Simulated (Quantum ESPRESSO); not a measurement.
# LiO (P4/mmm) in Quantum ESPRESSO: equation of state

Aim: energy against volume of LiO in PBE, for its equilibrium volume and stiffness.

All numbers are computed with Quantum ESPRESSO 7.5; they aren't measurements. Logs are shortened: lines on timing, memory, paths and dates and some standing lists are left out, and cuts for length are marked.

**1. The crystal as given**

The structure is tetragonal, space group P4/mmm (No. 123). Conventional cell: a = 2.672 Å, b = 2.672 Å, c = 2.132 Å, α = 90.00°, β = 90.00°, γ = 90.00°. O (site symmetry 4/mmm) has 2 O at 2.13 Å and 8 Li at 2.17 Å as nearest neighbours. Li (site symmetry 4/mmm) has 2 Li at 2.13 Å and 8 O at 2.17 Å as nearest neighbours.

The cell comes from a database or a generator and needn't be the stable form of this composition.

**2. Single point, PBE, 7.15 Å³/atom**

Contents of pw.in:

```
&CONTROL
  calculation = 'scf'
  prefix = 'pwscf'
  outdir = './tmp'
  pseudo_dir = './pseudo'
  tprnfor = .true.
  tstress = .true.
  disk_io = 'nowf'
/
&SYSTEM
  ibrav = 0
  nat = 2
  ntyp = 2
  ecutwfc = 55
  ecutrho = 440
  nbnd = 10
  occupations = 'smearing'
  smearing = 'fd'
  degauss = 0.00367493
/
&ELECTRONS
  conv_thr = 4d-10
  electron_maxstep = 120
  mixing_beta = 0.5
/
ATOMIC_SPECIES
O     15.9990 O.pbe-n-kjpaw_psl.0.1.UPF
Li     6.9400 li_pbe_v1.4.uspp.F.UPF
CELL_PARAMETERS angstrom
   2.6170681256    0.0000000000    0.0000000000
   0.0000000000    2.6170681256    0.0000000000
   0.0000000000    0.0000000000    2.0883619926
ATOMIC_POSITIONS crystal
O      0.5000000000    0.5000000000    0.5000000000
Li     0.0000000000    0.0000000000    0.0000000000
K_POINTS automatic
10 10 12 0 0 0
```

Potentials or basis: SSSP 1.3 efficiency PBE.

The run is started by

```bash
$ OMP_NUM_THREADS=1 pw.x -in pw.in > pw.out
```

pw.out:

```text
This program is part of the open-source Quantum ESPRESSO suite
     for quantum simulation of materials; please cite
         "P. Giannozzi et al., J. Phys.:Condens. Matter 21 395502 (2009);
         "P. Giannozzi et al., J. Phys.:Condens. Matter 29 465901 (2017);
         "P. Giannozzi et al., J. Chem. Phys. 152 154105 (2020);
     in publications or presentations arising from this work. More details at

     file O.pbe-n-kjpaw_psl.0.1.UPF: wavefunction(s)  2P renormalized
     Message from routine setup:
     using ibrav=0 with symmetry is DISCOURAGED, use correct ibrav instead

     G-vector sticks info
     --------------------
     sticks:   dense  smooth     PW     G-vecs:    dense   smooth      PW
     Sum         861     429    145                15039     5311    1035

     Using Slab Decomposition

     bravais-lattice index     =            0
     lattice parameter (alat)  =       4.9455  a.u.
     unit-cell volume          =      96.5234 (a.u.)^3
     number of atoms/cell      =            2
     number of atomic types    =            2
     number of electrons       =         9.00
     number of Kohn-Sham states=           10
     kinetic-energy cutoff     =      55.0000  Ry
     charge density cutoff     =     440.0000  Ry
     scf convergence threshold =      4.0E-10
     mixing beta               =       0.5000
     number of iterations used =            8  plain     mixing
     Exchange-correlation=  SLA  PW   PBX  PBC
                           (   1   4   3   4   0   0   0)

     celldm(1)=   4.945542  celldm(2)=   0.000000  celldm(3)=   0.000000
     celldm(4)=   0.000000  celldm(5)=   0.000000  celldm(6)=   0.000000

     crystal axes: (cart. coord. in units of alat)
               a(1) = (   1.000000   0.000000   0.000000 )
               a(2) = (   0.000000   1.000000   0.000000 )
               a(3) = (   0.000000   0.000000   0.797978 )

     reciprocal axes: (cart. coord. in units 2 pi/alat)
               b(1) = (  1.000000  0.000000  0.000000 )
               b(2) = (  0.000000  1.000000  0.000000 )
               b(3) = (  0.000000  0.000000  1.253168 )

     PseudoPot. # 1 for O  read from file:
     O.pbe-n-kjpaw_psl.0.1.UPF
     Pseudo is Projector augmented-wave + core cor, Zval =  6.0
     Generated using "atomic" code by A. Dal Corso  v.5.0.99 svn rev. 10869
     Shape of augmentation charge: BESSEL
     Using radial grid of 1095 points,  4 beta functions with:
                l(1) =   0
                l(2) =   0
                l(3) =   1
                l(4) =   1
     Q(r) pseudized with 0 coefficients

     PseudoPot. # 2 for Li read from file:
     li_pbe_v1.4.uspp.F.UPF
     Pseudo is Ultrasoft, Zval =  3.0
     Generated by new atomic code, or converted to UPF format
     Using radial grid of  751 points,  5 beta functions with:
                l(1) =   0
                l(2) =   0
                l(3) =   0
                l(4) =   1
                l(5) =   1
     Q(r) pseudized with 10 coefficients,  rinner =    1.150   1.150   1.150

     atomic species   valence    mass     pseudopotential
     O                 6.00    15.99900     O ( 1.00)
     Li                3.00     6.94000     Li( 1.00)

     16 Sym. Ops., with inversion, found

   Cartesian axes

     site n.     atom                  positions (alat units)
         1        O      tau(   1) = (   0.5000000   0.5000000   0.3989888  )
         2        Li     tau(   2) = (   0.0000000   0.0000000   0.0000000  )

     number of k points=   147  Fermi-Dirac smearing, width (Ry)=  0.0037

     Number of k-points >= 100: set verbosity='high' to print them.

     Dense  grid:    15039 G-vectors     FFT dimensions: (  36,  36,  27)

     Smooth grid:     5311 G-vectors     FFT dimensions: (  24,  24,  20)

     Check: negative core charge=   -0.000001

     Initial potential from superposition of free atoms

     starting charge       8.5493, renormalised to       9.0000
     Starting wfcs are    9 randomized atomic wfcs +    1 random wfcs

     Self-consistent Calculation

     iteration #  1     ecut=    55.00 Ry     beta= 0.50
     Davidson diagonalization with overlap
     ethr =  1.00E-02,  avg # of iterations =  5.2

     Threshold (ethr) on eigenvalues was too large:
     Diagonalizing with lowered threshold

     Davidson diagonalization with overlap
     ethr =  5.58E-04,  avg # of iterations =  1.3

     total energy              =     -56.14566880 Ry
     estimated scf accuracy    <       0.05145361 Ry

     iteration #  2     ecut=    55.00 Ry     beta= 0.50
     Davidson diagonalization with overlap
     ethr =  5.72E-04,  avg # of iterations =  1.1

     total energy              =     -56.14309761 Ry
     estimated scf accuracy    <       0.00761324 Ry

     iteration #  3     ecut=    55.00 Ry     beta= 0.50
     Davidson diagonalization with overlap
     ethr =  8.46E-05,  avg # of iterations =  1.5

     total energy              =     -56.14387986 Ry
     estimated scf accuracy    <       0.00025204 Ry

     iteration #  4     ecut=    55.00 Ry     beta= 0.50
     Davidson diagonalization with overlap
     ethr =  2.80E-06,  avg # of iterations =  3.8

     total energy              =     -56.14395971 Ry
     estimated scf accuracy    <       0.00002991 Ry

     iteration #  5     ecut=    55.00 Ry     beta= 0.50
     Davidson diagonalization with overlap
     ethr =  3.32E-07,  avg # of iterations =  2.0

     total energy              =     -56.14396513 Ry
     estimated scf accuracy    <       0.00000362 Ry

     iteration #  6     ecut=    55.00 Ry     beta= 0.50
     Davidson diagonalization with overlap
     ethr =  4.02E-08,  avg # of iterations =  2.1

     total energy              =     -56.14396594 Ry
     estimated scf accuracy    <       0.00000114 Ry

     iteration #  7     ecut=    55.00 Ry     beta= 0.50
     Davidson diagonalization with overlap
     ethr =  1.26E-08,  avg # of iterations =  1.0

     total energy              =     -56.14396607 Ry
     estimated scf accuracy    <          9.6E-09 Ry

     iteration #  8     ecut=    55.00 Ry     beta= 0.50
     Davidson diagonalization with overlap
     ethr =  1.06E-10,  avg # of iterations =  3.4

     total energy              =     -56.14396608 Ry
     estimated scf accuracy    <          5.6E-10 Ry

     iteration #  9     ecut=    55.00 Ry     beta= 0.50
     Davidson diagonalization with overlap
     ethr =  6.19E-12,  avg # of iterations =  2.2

     End of self-consistent calculation

     Number of k-points >= 100: set verbosity='high' to print the bands.

     the Fermi energy is     5.1204 ev

!    total energy              =     -56.14396608 Ry
     estimated scf accuracy    <          2.5E-10 Ry
     smearing contrib. (-TS)   =      -0.00061298 Ry
     internal energy E=F+TS    =     -56.14335310 Ry

     The total energy is F=E-TS. E is the sum of the following terms:
     one-electron contribution =     -10.93165184 Ry
     hartree contribution      =       9.13328455 Ry
     xc contribution           =     -10.84198858 Ry
     ewald contribution        =     -33.96558116 Ry
     one-center paw contrib.   =      -9.53741607 Ry

     convergence has been achieved in   9 iterations

     Forces acting on atoms (cartesian axes, Ry/au):

     atom    1 type  1   force =     0.00000000    0.00000000    0.00000000
     atom    2 type  2   force =     0.00000000    0.00000000    0.00000000

     Total force =     0.000000     Total SCF correction =     0.000000

     Computing stress (Cartesian axis) and pressure

          total   stress  (Ry/bohr**3)                   (kbar)     P=       46.24
   0.00048235   0.00000000   0.00000000           70.96        0.00        0.00
   0.00000000   0.00048235   0.00000000            0.00       70.96        0.00
   0.00000000   0.00000000  -0.00002176            0.00        0.00       -3.20

=------------------------------------------------------------------------------=
   JOB DONE.
=------------------------------------------------------------------------------=
```

Wall time 7.2 s (1 thread of AMD EPYC 9R14 (Zen 4), shared host); peak memory 0.06 GiB.

Results:

| Property | Result |
| --- | --- |
| Free energy | -763.8776 eV |
| Pressure | 4.6 GPa |
| Band gap on the k mesh | none (metal or under the smearing width) |

Caveat: an odd number of electrons without spin polarisation forces a metal; a magnetic or distorted state may lie lower.

**3. Single point, PBE, 7.30 Å³/atom**

pw.in: that of step 2 with these lines changed.

```diff
@@ -29,5 +29,5 @@
 CELL_PARAMETERS angstrom
-   2.6170681256    0.0000000000    0.0000000000
-   0.0000000000    2.6170681256    0.0000000000
-   0.0000000000    0.0000000000    2.0883619926
+   2.6354987900    0.0000000000    0.0000000000
+   0.0000000000    2.6354987900    0.0000000000
+   0.0000000000    0.0000000000    2.1030692518
 ATOMIC_POSITIONS crystal
```

Potentials or basis: SSSP 1.3 efficiency PBE.

The run is started by

```bash
$ OMP_NUM_THREADS=1 pw.x -in pw.in > pw.out
```

Wall time 7.2 s (1 thread of AMD EPYC 9R14 (Zen 4), shared host); peak memory 0.06 GiB.

It converged, with:

```yaml
Free_energy: -763.8845 eV
Pressure: 2.3 GPa
Band_gap_on_the_k_mesh: none (metal or under the smearing width)
```

Caveat: an odd number of electrons without spin polarisation forces a metal; a magnetic or distorted state may lie lower.

**4. Single point, PBE, 7.46 Å³/atom**

pw.in: that of step 3 with these lines changed.

```diff
@@ -29,5 +29,5 @@
 CELL_PARAMETERS angstrom
-   2.6354987900    0.0000000000    0.0000000000
-   0.0000000000    2.6354987900    0.0000000000
-   0.0000000000    0.0000000000    2.1030692518
+   2.6536752181    0.0000000000    0.0000000000
+   0.0000000000    2.6536752181    0.0000000000
+   0.0000000000    0.0000000000    2.1175736360
 ATOMIC_POSITIONS crystal
```

The run is started by

```bash
$ OMP_NUM_THREADS=1 pw.x -in pw.in > pw.out
```

Run time: 7.3 s. Hardware: 1 thread of AMD EPYC 9R14 (Zen 4), shared host; peak memory 0.06 GiB.

Results (log left out):

```yaml
Free_energy: -763.8872 eV
Pressure: 0.2 GPa
Band_gap_on_the_k_mesh: none (metal or under the smearing width)
```

Caveat: an odd number of electrons without spin polarisation forces a metal; a magnetic or distorted state may lie lower.

**5. Single point, PBE, 7.61 Å³/atom**

pw.in: that of step 4 with these lines changed.

```diff
@@ -29,5 +29,5 @@
 CELL_PARAMETERS angstrom
-   2.6536752181    0.0000000000    0.0000000000
-   0.0000000000    2.6536752181    0.0000000000
-   0.0000000000    0.0000000000    2.1175736360
+   2.6716060000    0.0000000000    0.0000000000
+   0.0000000000    2.6716060000    0.0000000000
+   0.0000000000    0.0000000000    2.1318820000
 ATOMIC_POSITIONS crystal
```

The run is started by

```bash
$ OMP_NUM_THREADS=1 pw.x -in pw.in > pw.out
```

It took 7.4 s on 1 thread of AMD EPYC 9R14 (Zen 4), shared host; peak memory 0.06 GiB.

Results (log left out):

```
Free energy            : -763.8862 eV
Pressure               : -1.7 GPa
Band gap on the k mesh : none (metal or under the smearing width)
```

Caveat: an odd number of electrons without spin polarisation forces a metal; a magnetic or distorted state may lie lower.

**6. Single point, PBE, 7.76 Å³/atom**

pw.in: that of step 5 with these lines changed.

```diff
@@ -29,5 +29,5 @@
 CELL_PARAMETERS angstrom
-   2.6716060000    0.0000000000    0.0000000000
-   0.0000000000    2.6716060000    0.0000000000
-   0.0000000000    0.0000000000    2.1318820000
+   2.6892992706    0.0000000000    0.0000000000
+   0.0000000000    2.6892992706    0.0000000000
+   0.0000000000    0.0000000000    2.1460008353
 ATOMIC_POSITIONS crystal
```

Potentials or basis: SSSP 1.3 efficiency PBE.

The run is started by

```bash
$ OMP_NUM_THREADS=1 pw.x -in pw.in > pw.out
```

Run time: 7.3 s. Hardware: 1 thread of AMD EPYC 9R14 (Zen 4), shared host; peak memory 0.07 GiB.

Results (log left out):

* Free energy: -763.8818 eV
* Pressure: -3.4 GPa
* Band gap on the k mesh: none (metal or under the smearing width)

Caveat: an odd number of electrons without spin polarisation forces a metal; a magnetic or distorted state may lie lower.

**7. Single point, PBE, 7.91 Å³/atom**

pw.in: that of step 6 with these lines changed.

```diff
@@ -29,5 +29,5 @@
 CELL_PARAMETERS angstrom
-   2.6892992706    0.0000000000    0.0000000000
-   0.0000000000    2.6892992706    0.0000000000
-   0.0000000000    0.0000000000    2.1460008353
+   2.7067627422    0.0000000000    0.0000000000
+   0.0000000000    2.7067627422    0.0000000000
+   0.0000000000    0.0000000000    2.1599362961
 ATOMIC_POSITIONS crystal
```

The run is started by

```bash
$ OMP_NUM_THREADS=1 pw.x -in pw.in > pw.out
```

Run time: 6 s. Hardware: 1 thread of AMD EPYC 9R14 (Zen 4), shared host; peak memory 0.07 GiB.

It converged, with:

* Free energy: -763.8743 eV
* Pressure: -4.9 GPa
* Band gap on the k mesh: none (metal or under the smearing width)

Caveat: an odd number of electrons without spin polarisation forces a metal; a magnetic or distorted state may lie lower.

**8. Single point, PBE, 8.06 Å³/atom**

pw.in: that of step 7 with these lines changed.

```diff
@@ -29,5 +29,5 @@
 CELL_PARAMETERS angstrom
-   2.7067627422    0.0000000000    0.0000000000
-   0.0000000000    2.7067627422    0.0000000000
-   0.0000000000    0.0000000000    2.1599362961
+   2.7240037341    0.0000000000    0.0000000000
+   0.0000000000    2.7240037341    0.0000000000
+   0.0000000000    0.0000000000    2.1736942231
 ATOMIC_POSITIONS crystal
```

The run is started by

```bash
$ OMP_NUM_THREADS=1 pw.x -in pw.in > pw.out
```

It took 6.7 s on 1 thread of AMD EPYC 9R14 (Zen 4), shared host; peak memory 0.07 GiB.

It converged, with:

```yaml
Free_energy: -763.8640 eV
Pressure: -6.2 GPa
Band_gap_on_the_k_mesh: none (metal or under the smearing width)
```

Caveat: an odd number of electrons without spin polarisation forces a metal; a magnetic or distorted state may lie lower.

**9. Equation of state, PBE**

Potentials or basis: SSSP 1.3 efficiency PBE.

No new run: the results of the series are fitted here.

Results:

- Equilibrium volume: 7.49 Å³/atom
- Bulk modulus at fixed shape and positions: 96 GPa
- Pressure derivative of the bulk modulus: 4.2

Energy against volume, from the lowest point:
```csv
volume (Å³/atom),energy (meV/atom)
7.152,4.84
7.304,1.37
7.456,0.00
7.608,0.52
7.760,2.74
7.912,6.49
8.065,11.61
```

Caveat: the cell was scaled at fixed shape and fractional positions, which overstates the stiffness of a crystal with free parameters, most of all of layers and chains.
